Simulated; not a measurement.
CaHg: how the free axis answers a strain

CaHg, Pm-3m, a = 3.800 Å. The structure is a Materials Project entry; whether it is the stable form wasn't checked. The program: PBE, PAW, 420 eV, Γ-centred 12×12×12 mesh on 2 atoms, Gaussian smearing 0.10 eV; no spin polarisation. Series: uniaxial strain along a, with b, c and atoms relaxed; x is the strain in per cent. y is the change of c in per cent of 3.800 Å.

```
x (%) y (%)
 -6.0   1.93
 -4.0      ?
 -2.0   0.77
  0.0   0.00
  2.0  -0.78
  4.0  -1.44
  6.0  -2.06
```

Question: Fit y = c1 x + c2 x² to the other rows, say what c1 measures, and predict the missing y.

Answer: Least squares on the rows shown. y = −0.3403 x − 0.002077 x². So −c1 = 0.340 is Poisson's ratio for this pair of axes. With a term in x³ added, the coefficient of x becomes -0.3841, 13 % more, which shows how far this figure hangs on the form. At x = -4.0 the fit asked for gives 1.33 %. The run gave 1.35 %, so the fit is 0.02 % too low, within the rms miss on the fitted rows (0.07 %).

Spin–orbit coupling is left out, which can shift energies with elements as heavy as these.

Wall-clock times with 2 atoms in the input, where recorded: PBE single point, 4.4 s; PBE cell relaxation (6 runs), 40 to 45 s each. They ran on one thread (processor not recorded). The times give a sense of scale, and aren't a controlled comparison. The program was a development build.
